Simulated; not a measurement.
Input for the program (plane-wave DFT, PAW):

```yaml
crystal:
  lattice:
    - [3.5170496026, 0.0, 0.0]
    - [0.0, 3.5556151827, 0.0]
    - [0.0, 0.0, 30.3828910781]
  atoms:
    - { symbol: Si, position: [0.0, 0.25, 0.2797627118] }
    - { symbol: Si, position: [0.5, 0.75, 0.2800089121] }
    - { symbol: Ti, position: [0.5, 0.25, 0.3446952115] }
    - { symbol: Si, position: [0.0, 0.75, 0.3633653497] }
    - { symbol: Si, position: [0.0, 0.25, 0.4160734519] }
    - { symbol: Ti, position: [0.5, 0.75, 0.4347435901] }
    - { symbol: Si, position: [0.5, 0.25, 0.4998654146] }
    - { symbol: Si, position: [0.0, 0.75, 0.5003448697] }
    - { symbol: Ti, position: [0.0, 0.25, 0.5645982396] }
    - { symbol: Si, position: [0.5, 0.75, 0.5867983894] }
    - { symbol: Si, position: [0.5, 0.25, 0.6449272875] }
    - { symbol: Ti, position: [0.0, 0.75, 0.6497818461] }
    - { symbol: B, position: [0.0, 0.25, 0.7050761233] }
basis:
  ecutwfc: 420
kpoints:
  mp_grid: { grid: [8, 8, 1] }
hamiltonian:
  xc: pbesol
scf:
  occupations: { method: gaussian, width: 0.1 }
output:
  forces: true
  eigenvalues: true
  write_density: true
  write_potential: true
  elf: true
  volumetric_format: npy
relax:
  adjacent_minimum: "off"
  f_tol: 0.03
  max_steps: 70
  constraints: [{ sites: [0, 1, 2, 3, 4, 5] }]
efield:
  axis: 3
  dipole_correction: true
  ramp_width: 0.04
```

Run as
```bash
dft run input.yaml --threads 1 --pin off --max-ram 2560MiB --backend cpu --events-out ev --progress --plain --runs-dir out
```

Method: DFT PBEsol, scalar-relativistic, plane waves, PAW.

Abridged output:

```
Pseudopotentials: kind: paw
Pseudopotential: Si, paw, valence charge 4, recommended cutoff 420 eV (normal)
Pseudopotential: Ti, paw, valence charge 12, recommended cutoff 420 eV (normal)
Pseudopotential: B, paw, valence charge 3, recommended cutoff 420 eV (normal)
Functional definition: PBEsol
Crystal: 13 atoms, lattice volume = 379.946 Å³
Basis set: ecut = 420 eV, 7413 PW (Γ), exchange–correlation on 48×48×432 points (8 copies of the dense FFT grid, shifted against one another)
Bands: 55, of which v1, the nominal top of the filled ones, is band 42 counted from 1 (41 counted from 0)
Symmetry: 4 space group operations
Space group: Pmm2 (ITA 25), of the structure as read, at distance tolerance 7.2e-5 Å
k-points: 25 of 64
Initial density: superposition of atomic densities (neutral atoms: chi_scale 0, normalization atom), corrected by the library's trained network
Initial wavefunctions: pseudopotential atomic-orbital guess
Functional: x = pbesol(κ = 0.804, μ = 0.12345679), c = pbesol(β = 0.046)
SCF iter   1: F=—  HF=-15022.192463 eV  |F-HF|=—  |Δ(HF+E_count)|=         —  Δρ=5.59e-3  dr2=1.39e0  ethr=1.77e-3  p=-0.063 e·Å  D=-3.01e-2 V/Å  ΔV_dip=0.91 eV  dr2_dipole=1.13e0  V_vac-E_F(+/−)=5.65/4.73 eV  ⟨swp⟩=9.6  Hψ=7488  notcnv=0
efield: sawtooth ramp at fractional position 0.9724 (placed from the atoms, in the widest stretch of the axis that holds none; the zero of the levels goes with the place), width 0.0400; the density the first Hamiltonian is built on has a dipole p = -0.063 e·Å; the dipole correction subtracts the counter field D = -3.01e-2 V/Å, which shifts the + side's vacuum level by +0.91 eV against the − side's; the planar-averaged density in the ramp window peaks in size at 1.0e-5 e/Å³
SCF iter   2: F=—  HF=-15022.144158 eV  |F-HF|=—  |Δ(HF+E_count)|=   4.83e-2  Δρ=2.44e-3  dr2=1.26e-1  ethr=1.67e-3  p=-0.021 e·Å  D=-1.00e-2 V/Å  ΔV_dip=0.30 eV  dr2_dipole=3.27e-2  V_vac-E_F(+/−)=5.55/5.24 eV  ⟨swp⟩=2.0  Hψ=1793  notcnv=0  defer=117
SCF iter   3: F=—  HF=-15022.138026 eV  |F-HF|=—  |Δ(HF+E_count)|=   6.13e-3  Δρ=9.21e-4  dr2=1.29e-2  ethr=1.52e-4  p=-0.028 e·Å  D=-1.34e-2 V/Å  ΔV_dip=0.41 eV  dr2_dipole=4.22e-3  V_vac-E_F(+/−)=5.59/5.18 eV  ⟨swp⟩=2.0  Hψ=1973  notcnv=0  defer=122
SCF iter   4: F=—  HF=-15022.137918 eV  |F-HF|=—  |Δ(HF+E_count)|=   1.07e-4  Δρ=4.02e-4  dr2=2.04e-3  ethr=1.56e-5  p=-0.026 e·Å  D=-1.26e-2 V/Å  ΔV_dip=0.38 eV  dr2_dipole=4.40e-6  V_vac-E_F(+/−)=5.58/5.20 eV  ⟨swp⟩=2.2  Hψ=1938  notcnv=0  defer=113
SCF iter   5: F=—  HF=-15022.137741 eV  |F-HF|=—  |Δ(HF+E_count)|=   1.78e-4  Δρ=1.35e-4  dr2=1.58e-4  ethr=2.46e-6  p=-0.027 e·Å  D=-1.27e-2 V/Å  ΔV_dip=0.39 eV  dr2_dipole=3.86e-6  V_vac-E_F(+/−)=5.59/5.20 eV  ⟨swp⟩=2.6  Hψ=1929  notcnv=0  defer=113
SCF iter   6: F=-15022.137729 eV  HF=-15022.137737 eV  |F-HF|=8.44e-6  |Δ(HF+E_count)|=   3.14e-6  Δρ=4.43e-5  dr2=1.62e-5  ethr=2.71e-8  p=-0.027 e·Å  D=-1.28e-2 V/Å  ΔV_dip=0.39 eV  dr2_dipole=1.93e-7  V_vac-E_F(+/−)=5.59/5.20 eV  ⟨swp⟩=24.0  Hψ=16102  notcnv=0
SCF 1 converged in 6 iterations: F = -15022.137729 eV  dr2 = 1.62e-5
relax step   1: F+E_penalty+E_count = -15022.13772900 eV  Δ(F+E_penalty+E_count) = +0.000e0 eV  max|allowed force component| = 2.495e0 eV/Å  Δτ_max = 0.0000 Å  (6 SCF iters, dr2 threshold 2.25e-5 eV, accepted)
Initial density: handed on by an earlier stage of this run
Initial wavefunctions: those handed on with the density
SCF iter   1: F=—  HF=-15023.089712 eV  |F-HF|=—  |Δ(HF+E_count)|=         —  Δρ=1.22e-2  dr2=6.72e0  ethr=3.10e-3  p=-0.027 e·Å  D=-1.28e-2 V/Å  ΔV_dip=0.39 eV  dr2_dipole=3.40e0  V_vac-E_F(+/−)=5.67/5.28 eV  ⟨swp⟩=4.4  Hψ=2987  notcnv=0  defer=110
efield: sawtooth ramp at fractional position 0.9724 (handed on by an earlier solve), width 0.0400; the density the first Hamiltonian is built on has a dipole p = -0.027 e·Å; the dipole correction subtracts the counter field D = -1.28e-2 V/Å, which shifts the + side's vacuum level by +0.39 eV against the − side's; the planar-averaged density in the ramp window peaks in size at 3.2e-6 e/Å³
SCF iter   2: F=—  HF=-15022.991258 eV  |F-HF|=—  |Δ(HF+E_count)|=   9.85e-2  Δρ=1.11e-2  dr2=3.16e0  ethr=3.10e-3  p=-0.036 e·Å  D=-1.71e-2 V/Å  ΔV_dip=0.52 eV  dr2_dipole=1.15e0  V_vac-E_F(+/−)=5.69/5.17 eV  ⟨swp⟩=3.1  Hψ=2404  notcnv=0  defer=106
SCF iter   3: F=—  HF=-15022.801428 eV  |F-HF|=—  |Δ(HF+E_count)|=   1.90e-1  Δρ=1.19e-3  dr2=2.76e-2  ethr=3.10e-3  p=-0.036 e·Å  D=-1.72e-2 V/Å  ΔV_dip=0.52 eV  dr2_dipole=1.10e-2  V_vac-E_F(+/−)=5.74/5.22 eV  ⟨swp⟩=2.0  Hψ=2042  notcnv=0  defer=102
SCF iter   4: F=—  HF=-15022.797172 eV  |F-HF|=—  |Δ(HF+E_count)|=   4.26e-3  Δρ=4.74e-4  dr2=2.52e-3  ethr=3.33e-5  p=-0.035 e·Å  D=-1.68e-2 V/Å  ΔV_dip=0.51 eV  dr2_dipole=3.07e-4  V_vac-E_F(+/−)=5.72/5.21 eV  ⟨swp⟩=2.8  Hψ=2307  notcnv=0  defer=110
SCF iter   5: F=—  HF=-15022.797147 eV  |F-HF|=—  |Δ(HF+E_count)|=   2.55e-5  Δρ=2.16e-4  dr2=1.04e-3  ethr=3.04e-6  p=-0.034 e·Å  D=-1.64e-2 V/Å  ΔV_dip=0.50 eV  dr2_dipole=4.72e-4  V_vac-E_F(+/−)=5.71/5.21 eV  ⟨swp⟩=2.0  Hψ=1862  notcnv=0  defer=110
SCF iter   6: F=-15022.797073 eV  HF=-15022.797114 eV  |F-HF|=4.13e-5  |Δ(HF+E_count)|=   3.28e-5  Δρ=5.94e-5  dr2=4.28e-5  ethr=1.20e-7  p=-0.034 e·Å  D=-1.64e-2 V/Å  ΔV_dip=0.50 eV  dr2_dipole=1.09e-5  V_vac-E_F(+/−)=5.71/5.21 eV  ⟨swp⟩=26.8  Hψ=17509  notcnv=0
SCF 2 converged in 6 iterations: F = -15022.797073 eV  dr2 = 4.28e-5
  Residual-converged pass: ⟨swp⟩=1.1  Hψ=1478  notcnv=0  max |occ|·‖R‖ = 7.0e-9 eV (tolerance 1.0e-8 eV) dr2=4.28e-5  dr2_onsite=5.46e-7  max |Δocc| = 2.3e-10
relax step   2: F+E_penalty+E_count = -15022.79707287 eV  Δ(F+E_penalty+E_count) = -6.593e-1 eV  max|allowed force component| = 2.070e0 eV/Å  Δτ_max = 0.1949 Å  (6 SCF iters, dr2 threshold 1.00e-4 eV, accepted)
SCF iter   1: F=—  HF=-15023.339429 eV  |F-HF|=—  |Δ(HF+E_count)|=         —  Δρ=1.01e-2  dr2=4.64e0  ethr=3.10e-3  p=-0.034 e·Å  D=-1.64e-2 V/Å  ΔV_dip=0.50 eV  dr2_dipole=2.45e0  V_vac-E_F(+/−)=5.78/5.28 eV  ⟨swp⟩=4.2  Hψ=2964  notcnv=0  defer=106
efield: sawtooth ramp at fractional position 0.9724 (handed on by an earlier solve), width 0.0400; the density the first Hamiltonian is built on has a dipole p = -0.034 e·Å; the dipole correction subtracts the counter field D = -1.64e-2 V/Å, which shifts the + side's vacuum level by +0.50 eV against the − side's; the planar-averaged density in the ramp window peaks in size at 2.1e-6 e/Å³
SCF iter   2: F=—  HF=-15023.217431 eV  |F-HF|=—  |Δ(HF+E_count)|=   1.22e-1  Δρ=5.34e-3  dr2=3.62e-1  ethr=3.10e-3  p=-0.041 e·Å  D=-1.95e-2 V/Å  ΔV_dip=0.59 eV  dr2_dipole=1.25e-2  V_vac-E_F(+/−)=5.81/5.22 eV  ⟨swp⟩=2.0  Hψ=2250  notcnv=0  defer=120
SCF iter   3: F=—  HF=-15023.182860 eV  |F-HF|=—  |Δ(HF+E_count)|=   3.46e-2  Δρ=1.85e-3  dr2=5.53e-2  ethr=4.36e-4  p=-0.045 e·Å  D=-2.16e-2 V/Å  ΔV_dip=0.66 eV  dr2_dipole=9.23e-4  V_vac-E_F(+/−)=5.87/5.21 eV  ⟨swp⟩=2.8  Hψ=2434  notcnv=0  defer=129
   ...
SCF iter   5: F=-15023.466816 eV  HF=-15023.466875 eV  |F-HF|=5.90e-5  |Δ(HF+E_count)|=   9.39e-6  Δρ=4.22e-5  dr2=4.39e-5  ethr=1.14e-7  p=-0.033 e·Å  D=-1.59e-2 V/Å  ΔV_dip=0.48 eV  dr2_dipole=2.28e-5  V_vac-E_F(+/−)=5.68/5.20 eV  ⟨swp⟩=24.6  Hψ=16601  notcnv=0
SCF 5 converged in 5 iterations: F = -15023.466816 eV  dr2 = 4.39e-5
relax step   5: F+E_penalty+E_count = -15023.46681586 eV  Δ(F+E_penalty+E_count) = -7.578e-2 eV  max|allowed force component| = 4.514e-1 eV/Å  Δτ_max = 0.0885 Å  (5 SCF iters, dr2 threshold 1.00e-4 eV, accepted)
SCF iter   1: F=—  HF=-15023.513357 eV  |F-HF|=—  |Δ(HF+E_count)|=         —  Δρ=4.40e-3  dr2=1.90e-1  ethr=2.60e-4  p=-0.033 e·Å  D=-1.59e-2 V/Å  ΔV_dip=0.48 eV  dr2_dipole=1.51e-2  V_vac-E_F(+/−)=5.67/5.19 eV  ⟨swp⟩=2.0  Hψ=5013  notcnv=0  defer=122
efield: sawtooth ramp at fractional position 0.9724 (handed on by an earlier solve), width 0.0400; the density the first Hamiltonian is built on has a dipole p = -0.033 e·Å; the dipole correction subtracts the counter field D = -1.59e-2 V/Å, which shifts the + side's vacuum level by +0.48 eV against the − side's; the planar-averaged density in the ramp window peaks in size at 3.2e-6 e/Å³
SCF iter   2: F=—  HF=-15023.503218 eV  |F-HF|=—  |Δ(HF+E_count)|=   1.01e-2  Δρ=2.75e-3  dr2=9.26e-2  ethr=2.28e-4  p=-0.041 e·Å  D=-1.94e-2 V/Å  ΔV_dip=0.59 eV  dr2_dipole=3.48e-3  V_vac-E_F(+/−)=5.79/5.20 eV  ⟨swp⟩=2.3  Hψ=2040  notcnv=0  defer=122
SCF iter   3: F=—  HF=-15023.490422 eV  |F-HF|=—  |Δ(HF+E_count)|=   1.28e-2  Δρ=4.83e-4  dr2=3.11e-3  ethr=1.12e-4  p=-0.030 e·Å  D=-1.41e-2 V/Å  ΔV_dip=0.43 eV  dr2_dipole=1.47e-4  V_vac-E_F(+/−)=5.63/5.20 eV  ⟨swp⟩=2.1  Hψ=1968  notcnv=0  defer=122
SCF iter   4: F=—  HF=-15023.490375 eV  |F-HF|=—  |Δ(HF+E_count)|=   4.76e-5  Δρ=9.65e-5  dr2=6.79e-5  ethr=3.74e-6  p=-0.029 e·Å  D=-1.40e-2 V/Å  ΔV_dip=0.43 eV  dr2_dipole=7.53e-6  V_vac-E_F(+/−)=5.62/5.20 eV  ⟨swp⟩=3.0  Hψ=2250  notcnv=0  defer=122
SCF iter   5: F=-15023.490376 eV  HF=-15023.490380 eV  |F-HF|=3.97e-6  |Δ(HF+E_count)|=   5.62e-6  Δρ=3.60e-5  dr2=9.16e-6  ethr=7.22e-8  p=-0.029 e·Å  D=-1.39e-2 V/Å  ΔV_dip=0.42 eV  dr2_dipole=1.41e-7  V_vac-E_F(+/−)=5.62/5.20 eV  ⟨swp⟩=25.4  Hψ=16837  notcnv=0
SCF 6 converged in 5 iterations: F = -15023.490376 eV  dr2 = 9.16e-6
relax step   6: F+E_penalty+E_count = -15023.49037636 eV  Δ(F+E_penalty+E_count) = -2.356e-2 eV  max|allowed force component| = 3.923e-2 eV/Å  Δτ_max = 0.1209 Å  (5 SCF iters, dr2 threshold 5.99e-5 eV, accepted)
SCF iter   1: F=—  HF=-15023.490134 eV  |F-HF|=—  |Δ(HF+E_count)|=         —  Δρ=3.62e-5  dr2=9.24e-6  ethr=1.11e-8  p=-0.029 e·Å  D=-1.39e-2 V/Å  ΔV_dip=0.42 eV  dr2_dipole=1.34e-7  V_vac-E_F(+/−)=5.62/5.20 eV  ⟨swp⟩=1.0  Hψ=3400  notcnv=0
efield: sawtooth ramp at fractional position 0.9724 (handed on by an earlier solve), width 0.0400; the density the first Hamiltonian is built on has a dipole p = -0.029 e·Å; the dipole correction subtracts the counter field D = -1.39e-2 V/Å, which shifts the + side's vacuum level by +0.42 eV against the − side's; the planar-averaged density in the ramp window peaks in size at 3.2e-6 e/Å³
SCF iter   2: F=—  HF=-15023.490384 eV  |F-HF|=—  |Δ(HF+E_count)|=   2.50e-4  Δρ=3.11e-5  dr2=9.88e-6  ethr=1.11e-8  p=-0.029 e·Å  D=-1.39e-2 V/Å  ΔV_dip=0.42 eV  dr2_dipole=3.41e-7  V_vac-E_F(+/−)=5.62/5.20 eV  ⟨swp⟩=2.3  Hψ=2106  notcnv=0
SCF iter   3: F=—  HF=-15023.490383 eV  |F-HF|=—  |Δ(HF+E_count)|=   1.11e-6  Δρ=3.91e-6  dr2=2.67e-7  ethr=1.11e-8  p=-0.029 e·Å  D=-1.39e-2 V/Å  ΔV_dip=0.42 eV  dr2_dipole=6.37e-9  V_vac-E_F(+/−)=5.62/5.20 eV  ⟨swp⟩=2.0  Hψ=1958  notcnv=0
SCF iter   4: F=-15023.490383 eV  HF=-15023.490383 eV  |F-HF|=2.37e-9  |Δ(HF+E_count)|=   6.59e-8  Δρ=1.96e-6  dr2=2.50e-8  ethr=1.20e-10  p=-0.029 e·Å  D=-1.39e-2 V/Å  ΔV_dip=0.42 eV  dr2_dipole=1.40e-9  V_vac-E_F(+/−)=5.62/5.20 eV  ⟨swp⟩=14.3  Hψ=11367  notcnv=0
SCF 7 converged in 4 iterations: F = -15023.490383 eV  dr2 = 2.50e-8
relax step   7: F+E_penalty+E_count = -15023.49038292 eV  Δ(F+E_penalty+E_count) = -6.564e-6 eV  max|allowed force component| = 3.961e-2 eV/Å  Δτ_max = 0.0000 Å  (4 SCF iters, accepted)
SCF iter   1: F=—  HF=-15023.490392 eV  |F-HF|=—  |Δ(HF+E_count)|=         —  Δρ=3.46e-4  dr2=2.90e-3  ethr=2.26e-5  p=-0.029 e·Å  D=-1.39e-2 V/Å  ΔV_dip=0.42 eV  dr2_dipole=5.34e-4  V_vac-E_F(+/−)=5.62/5.20 eV  ⟨swp⟩=2.0  Hψ=2334  notcnv=0  defer=13
efield: sawtooth ramp at fractional position 0.9724 (handed on by an earlier solve), width 0.0400; the density the first Hamiltonian is built on has a dipole p = -0.029 e·Å; the dipole correction subtracts the counter field D = -1.39e-2 V/Å, which shifts the + side's vacuum level by +0.42 eV against the − side's; the planar-averaged density in the ramp window peaks in size at 3.1e-6 e/Å³
SCF iter   2: F=—  HF=-15023.490270 eV  |F-HF|=—  |Δ(HF+E_count)|=   1.22e-4  Δρ=1.48e-4  dr2=1.97e-4  ethr=3.49e-6  p=-0.030 e·Å  D=-1.41e-2 V/Å  ΔV_dip=0.43 eV  dr2_dipole=1.06e-5  V_vac-E_F(+/−)=5.63/5.20 eV  ⟨swp⟩=2.0  Hψ=1917  notcnv=0  defer=13
SCF iter   3: F=—  HF=-15023.490233 eV  |F-HF|=—  |Δ(HF+E_count)|=   3.71e-5  Δρ=4.59e-5  dr2=1.76e-5  ethr=2.37e-7  p=-0.029 e·Å  D=-1.40e-2 V/Å  ΔV_dip=0.42 eV  dr2_dipole=1.57e-10  V_vac-E_F(+/−)=5.62/5.20 eV  ⟨swp⟩=2.8  Hψ=2485  notcnv=0  defer=13
SCF iter   4: F=—  HF=-15023.490619 eV  |F-HF|=—  |Δ(HF+E_count)|=   3.86e-4  Δρ=7.85e-6  dr2=9.57e-7  ethr=2.12e-8  p=-0.029 e·Å  D=-1.40e-2 V/Å  ΔV_dip=0.42 eV  dr2_dipole=1.72e-8  V_vac-E_F(+/−)=5.62/5.20 eV  ⟨swp⟩=2.6  Hψ=2350  notcnv=0  defer=13
SCF iter   5: F=—  HF=-15023.490619 eV  |F-HF|=—  |Δ(HF+E_count)|=   1.44e-7  Δρ=2.74e-6  dr2=1.45e-7  ethr=1.20e-10  p=-0.029 e·Å  D=-1.40e-2 V/Å  ΔV_dip=0.42 eV  dr2_dipole=4.59e-8  V_vac-E_F(+/−)=5.62/5.20 eV  ⟨swp⟩=19.7  Hψ=12811  notcnv=0
SCF iter   6: F=-15023.490619 eV  HF=-15023.490619 eV  |F-HF|=8.89e-9  |Δ(HF+E_count)|=   1.02e-7  Δρ=1.15e-6  dr2=2.12e-8  ethr=1.20e-10  p=-0.029 e·Å  D=-1.40e-2 V/Å  ΔV_dip=0.42 eV  dr2_dipole=6.78e-9  V_vac-E_F(+/−)=5.62/5.20 eV  ⟨swp⟩=11.0  Hψ=9423  notcnv=0
SCF 8 converged in 6 iterations: F = -15023.490619 eV  dr2 = 2.12e-8
relax step   8: F+E_penalty+E_count = -15023.49061900 eV  Δ(F+E_penalty+E_count) = -2.361e-4 eV  max|allowed force component| = 1.543e-2 eV/Å  Δτ_max = 0.0094 Å  (6 SCF iters, accepted)
WARN: The output density's exchange-correlation potential varies sharply where the density is thin. Do not read a vacuum level from v_tot or v_xc, or from such a field of the output density. On a cell that repeats whose density bears no net charge and no dipole along the vacuum's axis use v_es (v_loc + v_h of the components); under efield.dipole_correction with no amplitude use v_es + v_field, which holds any external_charges[].barrier, or the levels of the report's work_function block, which leave it out; under a non-zero efield.amplitude the vacuum is tilted and has no level; on a cell that repeats and bears such a dipole with no correction it is tilted too, and efield.dipole_correction wi ...
SCF converged after 6 iterations
Free energy (F): -15023.490619 eV
Harris-Foulkes:  -15023.490619 eV  (|F-HF|=8.89e-9)
Internal energy: -15023.460896 eV  (E = F + TS)
E sigma→0 (E₀):  -15023.475757 eV
Entropy (-TS):   -0.029723 eV (-2.286 meV/atom)
Fermi energy:    2.874611 eV
Dipole field:    D = -0.013879 V/Å  (p = -0.029141 e·Å, saw-weighted, corrected)
Work function:   Φ+ = 5.6197 eV   Φ− = 5.1980 eV
Levels:          The Fermi level and band energies are counted from a zero that moves with the ramp; work functions are not
--- Per-component energies (eV) ---
  E_band       = -1218.461459
  E_kinetic    = 1484.793902
  E_local      = -81248.299514  (includes V_loc(G=0)·N_el)
  E_nonlocal   = 256.322530
  E_hartree    = 39955.689041
  E_xc         = -869.003154
  E_vxc        = -915.516874  (∫ρ·V_xc dr)
  E_paw        = -8158.130231  (= ΣΔE_a)
  E_vpaw       = -706.930491  (= ΣTr[D̂ρ^β])
  E_aug_tail   = 0.000520  (compensation charges beyond the density's cutoff)
  E_efield     = 0.000202  (sawtooth field / dipole correction)
  E_vefield    = -0.233741  (∫n·V_field dr)
  E_ewald      = 33554.341074
  E_core_change = 0.824733  (= ΣΔE_core)
  E_smearing   = -0.029723  (= −TS)
--- Forces (eV/Å), atoms counted from 1 ---
  atom   1  Si     0.00000000     0.00000000    -0.38913500
  atom   2  Si     0.00000000     0.00000000    -0.23283085
  atom   3  Ti     0.00000000     0.00000000     0.82808986
  atom   4  Si     0.00000000     0.00000000    -0.41581817
  atom   5  Si     0.00000000     0.00000000     0.14499835
  atom   6  Ti     0.00000000     0.00000000     0.07126558
  atom   7  Si     0.00000000     0.00000000     0.00774789
  atom   8  Si     0.00000000     0.00000000    -0.01543385
  atom   9  Ti     0.00000000     0.00000000    -0.00038487
  atom  10  Si     0.00000000     0.00000000    -0.00033534
  atom  11  Si     0.00000000     0.00000000     0.00093887
  atom  12  Ti     0.00000000     0.00000000     0.00125718
  atom  13  B      0.00000000     0.00000000    -0.00038230
--- Band table (eV; the first three rows and the last of 25) ---
  k-point 0: bands = ["-53.4513", "-53.4169", "-53.3736", "-52.9934", "-29.9077", "-29.8835", "-29.8709", "-29.8341", "-29.8182", "-29.8129", "-29.8047", "-29.7988", "-29.7339", "-29.5029", "-29.5018", "-29.3262", "-9.7313", "-9.1117", "-8.4750", "-7.9066", "-5.8038", "-4.3337", "-2.1434", "-0.8870", "-0.1428", "0.0825", "0.2166", "0.2423", "0.2458", "0.3152", "0.5517", "0.8346", "0.8712", "0.9456", "0.9899", "1.2582", "1.3938", "1.8432", "2.1645", "2.1645", "2.1695", "3.4932", "3.6086", "3.8601", "3.9637", "4.0897", "4.1230", "4.1923", "4.3448", "5.1008", "5.1260", "5.2293", "5.8111", "5.9730", "6.0547"]
  k-point 1: bands = ["-53.4506", "-53.4165", "-53.3730", "-52.9927", "-29.9084", "-29.8915", "-29.8698", "-29.8334", "-29.8295", "-29.8150", "-29.8106", "-29.7978", "-29.7329", "-29.5140", "-29.5019", "-29.3256", "-9.5465", "-8.9316", "-8.3030", "-7.7424", "-5.6768", "-4.2121", "-2.1393", "-1.6018", "-1.0777", "-0.8954", "-0.4389", "-0.0037", "0.0985", "0.3889", "0.7384", "0.8460", "0.9532", "1.1015", "1.2237", "1.3787", "1.5157", "1.9388", "2.0701", "2.0804", "2.6816", "3.0475", "3.6143", "3.8604", "3.9099", "4.2564", "4.2713", "4.5384", "4.5496", "4.8805", "5.2840", "5.2952", "5.6177", "6.0062", "6.0931"]
  k-point 2: bands = ["-53.4489", "-53.4154", "-53.3716", "-52.9911", "-29.9262", "-29.8965", "-29.8670", "-29.8468", "-29.8392", "-29.8319", "-29.8129", "-29.7961", "-29.7307", "-29.5425", "-29.4994", "-29.3245", "-8.9998", "-8.3982", "-7.8202", "-7.2559", "-5.3645", "-4.1369", "-3.3553", "-2.8497", "-2.2838", "-1.6190", "-1.1711", "-0.4123", "-0.2923", "0.5685", "0.6980", "0.7631", "0.9776", "1.2199", "1.3307", "1.4795", "1.6411", "1.8827", "2.2149", "2.4987", "2.5552", "3.2112", "3.5125", "3.9458", "3.9944", "4.0692", "4.2847", "4.4421", "4.8165", "5.1576", "5.2122", "5.2572", "5.5869", "5.7900", "5.9929"]
  k-point 24: bands = ["-53.4420", "-53.4095", "-53.3654", "-52.9843", "-29.9470", "-29.9365", "-29.9035", "-29.9002", "-29.8622", "-29.8302", "-29.8233", "-29.7951", "-29.7869", "-29.5723", "-29.5668", "-29.3158", "-5.6356", "-5.6017", "-5.5892", "-4.6383", "-4.4182", "-4.4063", "-4.2063", "-3.7553", "-3.7453", "-3.1524", "-2.7803", "-2.6179", "-2.5677", "-0.7959", "-0.6808", "-0.6277", "-0.5047", "-0.2604", "0.1317", "0.2335", "0.7724", "0.8762", "1.3777", "1.9163", "2.1510", "2.2886", "2.3397", "3.4868", "4.4982", "4.8948", "4.8975", "4.9698", "4.9816", "5.0142", "5.0683", "5.2510", "5.3556", "5.9475", "6.0067"]
--- Relaxed structure (8 steps of the walk, 8 accepted, 0 SCFs on fresh bases) ---
  F+E_penalty+E_count = -15023.49061900 eV   max|allowed force component| = 1.543e-2 eV/Å
  atoms:
    - { symbol: Si, position: [0.0, 0.25, 0.27976271] }
    - { symbol: Si, position: [0.49999999, 0.75, 0.28000891] }
    - { symbol: Ti, position: [0.49999999, 0.25, 0.3446952115] }
    - { symbol: Si, position: [0.0, 0.75, 0.36336534] }
    - { symbol: Si, position: [0.0, 0.25, 0.4160734519] }
    - { symbol: Ti, position: [0.49999999, 0.75, 0.4347435901] }
    - { symbol: Si, position: [0.49999999, 0.25, 0.50011603] }
    - { symbol: Si, position: [0.0, 0.75, 0.50047060] }
    - { symbol: Ti, position: [0.0, 0.25, 0.56413939] }
    - { symbol: Si, position: [0.49999999, 0.75, 0.58816099] }
    - { symbol: Si, position: [0.49999999, 0.25, 0.65859206] }
    - { symbol: Ti, position: [0.0, 0.75, 0.64881097] }
    - { symbol: B, position: [0.0, 0.25, 0.68688673] }
```

The relaxation met its thresholds.

It took 7 min on 1 thread of Intel(R) Xeon(R) Platinum 8375C CPU @ 2.90GHz (Ice Lake), with other jobs on the host, peak memory 0.8 GiB.